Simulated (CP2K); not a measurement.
# Ta2Mo3 in CP2K: settings compared

The runs below take Ta2Mo3 through work function, with PBEsol, rev-vdW-DF2, vdW-DF2.

Everything below comes from runs of CP2K 2026.2. Logs are shortened: lines on timing, memory, paths and dates and some standing lists are left out, and cuts for length are marked.

**1. The slab as given**

The cell holds a slab with vacuum, 5 atoms: a = 2.831 Å, b = 2.831 Å, c = 23.920 Å, α = 90.00°, β = 90.00°, γ = 110.71°.

**2. Work function, PBEsol**

File ta2mo3_workfunction.inp:

```
&GLOBAL
  PROJECT ta2mo3_workfunction
  RUN_TYPE ENERGY_FORCE
  PRINT_LEVEL LOW
&END GLOBAL
&FORCE_EVAL
  METHOD QS
  &DFT
    BASIS_SET_FILE_NAME BASIS_MOLOPT_UZH
    POTENTIAL_FILE_NAME POTENTIAL_UZH
    &MGRID
      CUTOFF 675
      REL_CUTOFF 60
      NGRIDS 5
    &END MGRID
    &QS
      METHOD GPW
      EPS_DEFAULT 1.0E-9
    &END QS
    &KPOINTS
      SCHEME MONKHORST-PACK 8 8 1
      GAMMA_CENTERED T
      SYMMETRY T
      SYMMETRY_BACKEND SPGLIB
    &END KPOINTS
    &SCF
      SCF_GUESS ATOMIC
      EPS_SCF 1.0E-6
      MAX_SCF 100
      ADDED_MOS 31
      CHOLESKY OFF
      EPS_EIGVAL 1.0E-7
      &DIAGONALIZATION ON
        ALGORITHM STANDARD
      &END DIAGONALIZATION
      &MIXING ON
        METHOD BROYDEN_MIXING
        ALPHA 0.2
        BETA 1.5
        NBUFFER 8
      &END MIXING
      &SMEAR ON
        METHOD FERMI_DIRAC
        ELECTRONIC_TEMPERATURE 580.23
      &END SMEAR
    &END SCF
    &XC
      &XC_FUNCTIONAL
        &GGA_X_PBE_SOL
        &END GGA_X_PBE_SOL
        &GGA_C_PBE_SOL
        &END GGA_C_PBE_SOL
      &END XC_FUNCTIONAL
    &END XC
    &PRINT
      &KPOINTS ON
      &END KPOINTS
      &MULLIKEN ON
      &END MULLIKEN
      &MO ON
        ENERGIES T
        OCCUPATION_NUMBERS T
        &EACH
          QS_SCF 0
        &END EACH
        ADD_LAST NUMERIC
      &END MO
      &E_DENSITY_CUBE ON
        STRIDE 1
      &END E_DENSITY_CUBE
      &V_HARTREE_CUBE ON
        STRIDE 1
      &END V_HARTREE_CUBE
      &ELF_CUBE ON
        STRIDE 1
      &END ELF_CUBE
    &END PRINT
  &END DFT
  &SUBSYS
    &CELL
      A 2.8314752416 0.0000000000 0.0000000000
      B -1.0012210033 2.6485483848 0.0000000000
      C 0.0000000000 0.0000000000 23.9199779266
      PERIODIC XYZ
    &END CELL
    &COORD
      SCALED
      Mo  0.0000000000 0.0000000000 0.3135454398
      Ta  0.5000000000 0.5000000000 0.4067727199
      Mo  0.0000000000 0.0000000000 0.5000000000
      Ta  0.5000000000 0.5000000000 0.5932272801
      Mo  0.0000000000 0.0000000000 0.6864545602
    &END COORD
    &KIND Mo
      BASIS_SET DZVP-MOLOPT-PBE-GTH-q14
      POTENTIAL GTH-PBE-q14
    &END KIND
    &KIND Ta
      BASIS_SET DZVP-MOLOPT-PBE-GTH-q13
      POTENTIAL GTH-PBE-q13
    &END KIND
    &PRINT
      &ATOMIC_COORDINATES ON
      &END ATOMIC_COORDINATES
      &CELL ON
      &END CELL
    &END PRINT
  &END SUBSYS
  &PRINT
    &FORCES ON
    &END FORCES
  &END PRINT
&END FORCE_EVAL
```

Potentials or basis: POTENTIAL_UZH Mo GTH-PBE-q14, Ta GTH-PBE-q13; DZVP-MOLOPT-PBE-GTH basis.

Run with:

```bash
$ OMP_NUM_THREADS=1 mpirun -n 4 cp2k.psmp -i ta2mo3_workfunction.inp -o ta2mo3_workfunction.out
```

ta2mo3_workfunction.out:

```text

 CP2K| version string:                                       CP2K version 2026.2
 CP2K| Input file name                                   ta2mo3_workfunction.inp

 GLOBAL| Force Environment number                                              1
 GLOBAL| Basis set file name                                    BASIS_MOLOPT_UZH
 GLOBAL| Potential file name                                       POTENTIAL_UZH
 GLOBAL| MM Potential file name                                     MM_POTENTIAL
 GLOBAL| Coordinate file name                                      __STD_INPUT__
 GLOBAL| Method name                                                        CP2K
 GLOBAL| Project name                                        ta2mo3_workfunction
 GLOBAL| Run type                                                   ENERGY_FORCE
 GLOBAL| FFT library                                                       FFTW3
 GLOBAL| Diagonalization library                                       ScaLAPACK
 GLOBAL| Cholesky decomposition library                                ScaLAPACK
 GLOBAL| DGEMM library                                                      BLAS
 GLOBAL| Direct generalized diagonalization requested                          F
 GLOBAL| Matrix multiplication library                                 ScaLAPACK
 GLOBAL| Global print level                                                  LOW
 GLOBAL| Total number of message passing processes                             4
 GLOBAL| Number of threads for this process                                    1
 GLOBAL| CPU model name                                                  UNKNOWN

 CELL| Volume [angstrom^3]:                                           179.383071
 CELL| Vector a [angstrom]:       2.831     0.000     0.000   |a| =     2.831475
 CELL| Vector b [angstrom]:      -1.001     2.649     0.000   |b| =     2.831475
 CELL| Vector c [angstrom]:       0.000     0.000    23.920   |c| =    23.919978
 CELL| Angle (b,c), alpha [degree]:                                    90.000000
 CELL| Angle (a,c), beta  [degree]:                                    90.000000
 CELL| Angle (a,b), gamma [degree]:                                   110.707912
 CELL| Numerically orthorhombic:                                              NO
 CELL| Periodicity                                                           XYZ

 CELL_REF| Volume [angstrom^3]:                                       179.383071
 CELL_REF| Vector a [angstrom     2.831     0.000     0.000   |a| =     2.831475
 CELL_REF| Vector b [angstrom    -1.001     2.649     0.000   |b| =     2.831475
 CELL_REF| Vector c [angstrom     0.000     0.000    23.920   |c| =    23.919978
 CELL_REF| Angle (b,c), alpha [degree]:                                90.000000
 CELL_REF| Angle (a,c), beta  [degree]:                                90.000000
 CELL_REF| Angle (a,b), gamma [degree]:                               110.707912
 CELL_REF| Numerically orthorhombic:                                          NO
[... 110 lines left out ...]
     5 Broy./Diag. 0.20E+00    1.1     0.01951054      -320.8003762645  1.89E+00
     6 Broy./Diag. 0.20E+00    1.1     0.09311989      -319.8691535352  9.31E-01
     7 Broy./Diag. 0.20E+00    1.1     0.00532012      -319.2704345941  5.99E-01
     8 Broy./Diag. 0.20E+00    1.1     0.00299566      -319.3137685983 -4.33E-02
     9 Broy./Diag. 0.20E+00    1.1     0.00087465      -319.3239006310 -1.01E-02
    10 Broy./Diag. 0.20E+00    1.1     0.00089415      -319.3307688047 -6.87E-03
    11 Broy./Diag. 0.20E+00    1.1     0.00049646      -319.3379042328 -7.14E-03
[... 10 lines left out ...]
    22 Broy./Diag. 0.20E+00    1.1     0.00002255      -319.3325209219  3.99E-04
    23 Broy./Diag. 0.20E+00    1.1     0.00000956      -319.3323709254  1.50E-04
    24 Broy./Diag. 0.20E+00    1.1     0.00001099      -319.3324555033 -8.46E-05
    25 Broy./Diag. 0.20E+00    1.1     0.00000711      -319.3325333819 -7.79E-05
    26 Broy./Diag. 0.20E+00    1.1     0.00000311      -319.3325284567  4.93E-06
    27 Broy./Diag. 0.20E+00    1.1     0.00000365      -319.3324915866  3.69E-05
    28 Broy./Diag. 0.20E+00    1.1     0.00000159      -319.3324449277  4.67E-05
    29 Broy./Diag. 0.20E+00    1.1     0.00000269      -319.3324281033  1.68E-05
    30 Broy./Diag. 0.20E+00    1.1     0.00000116      -319.3324538476 -2.57E-05
    31 Broy./Diag. 0.20E+00    1.1     0.00000098      -319.3324753881 -2.15E-05

  *** SCF run converged in    31 steps ***

  Electronic density on regular grids:        -67.9999999964        0.0000000036
  Core density on regular grids:               67.9999999541       -0.0000000459
  Total charge density on r-space grids:       -0.0000000423
  Total charge density g-space grids:          -0.0000000423

  Overlap energy of the core charge distribution:               0.00000000081147
  Self energy of the core charge distribution:               -556.62189632786226
  Core Hamiltonian energy:                                    123.81269158179164
  Hartree energy:                                             150.27616216601388
  Exchange-correlation energy:                                -36.79833987397252
  Electronic entropic energy:                                  -0.00109293760842
  Fermi energy:                                                 0.18465370523215

  Total energy:                                              -319.33247538810514
  Total energy (extrapolated to T->0):                       -319.33192891930094

 MO| EIGENVALUES AND OCCUPATION NUMBERS FOR K POINT 1
 MO|
 MO|  Index      Eigenvalue [a.u.]        Eigenvalue [eV]             Occupation
 MO|      1              -2.269164             -61.747082               2.000000
 MO|      2              -2.269157             -61.746892               2.000000
 MO|      3              -2.029290             -55.219789               2.000000
 MO|      4              -2.029289             -55.219768               2.000000
 MO|      5              -2.026581             -55.146068               2.000000
 MO|      6              -1.096801             -29.845463               2.000000
[... 980 lines left out ...]
 MO|     64               0.877335              23.873489               0.000000
 MO|     65               0.904653              24.616853               0.000000
 MO| Sum:                                                              69.795772
 MO| E(Fermi):            0.184654 a.u.          5.024683 eV

 [... the levels of further k-points ...]

 The electron density is written in Cube    file format to the file:

 ta2mo3_workfunction-ELECTRON_DENSITY-1_0.cube

 !-----------------------------------------------------------------------------!
                     Mulliken Population Analysis

 #  Atom  Element  Kind  Atomic population                           Net charge
       1     Mo       1         14.031033                             -0.031033
       2     Ta       2         12.960871                              0.039129
       3     Mo       1         14.016191                             -0.016191
       4     Ta       2         12.960871                              0.039129
       5     Mo       1         14.031033                             -0.031033
 # Total charge                             68.000000                 -0.000000

 !-----------------------------------------------------------------------------!

               ----- ELF is computed on the real space grid -----

 ELF is written in Cube    file format to the file:

 ta2mo3_workfunction-ELF_S1-1_0.cube

 ENERGY| Total FORCE_EVAL ( QS ) energy [hartree]           -319.332457954172298

 FORCES| Atomic forces [hartree/bohr]
 FORCES|   Atom     x               y               z               |f|
 FORCES|      1 -1.15772851E-14 -2.67211821E-14  1.32916172E-02   1.32916172E-02
 FORCES|      2  3.36351352E-15  4.38214762E-14 -1.14257616E-02   1.14257616E-02
 FORCES|      3 -1.19407818E-14 -1.87992117E-14 -1.08590032E-09   1.08590032E-09
 FORCES|      4  8.23958543E-15  3.56852781E-14  1.14257632E-02   1.14257632E-02
 FORCES|      5 -8.33465262E-15 -4.06060230E-14 -1.32916177E-02   1.32916177E-02
 FORCES| Sum    -2.02496206E-14 -6.61966249E-15  2.78397444E-12
 FORCES| Total atomic force                                       2.78405595E-12
```

Wall time 41 s (4 MPI ranks of Arm Neoverse V2, shared host).

What came out:

```
Free energy                     : -8689.4781 eV
Largest force                   : 0.683 eV/Å
Band gap on the k mesh          : none (metal or under the smearing width)
Mulliken charges                : Mo -0.03, -0.02; Ta +0.04 e
Work function                   : 4.08 eV
Work function of the upper face : 4.08 eV
Work function of the lower face : 4.08 eV
```

Forces on the atoms (eV/Å):
```
Mo   0.000  0.000  0.683
Ta   0.000  0.000 -0.588
Mo   0.000  0.000  0.000
Ta   0.000  0.000  0.588
Mo   0.000  0.000 -0.683
```

Levels at points of the mesh, in eV from the Fermi level:
| k point | band 32 | band 33 | band 34 | band 35 | band 36 | band 37 |
| --- | --- | --- | --- | --- | --- | --- |
| (0.00, 0.00, 0.00) | -0.37 | -0.32 | -0.02 | 0.02 | 0.62 | 0.63 |
| (0.00, 0.50, 0.00) | -0.25 | 0.34 | 1.07 | 1.56 | 1.86 | 1.95 |
| (0.50, 0.50, 0.00) | -0.08 | 0.71 | 1.36 | 1.42 | 2.29 | 2.50 |

Caveat: Mulliken charges move with the basis; the potentials were made for another functional, which shifts forces and pressure; the basis of atomic orbitals isn't converged, which shifts pressures, moduli and gaps. The run has no spin-orbit coupling, so splittings on Ta are missing.

(Continued in part 2 of 3.)
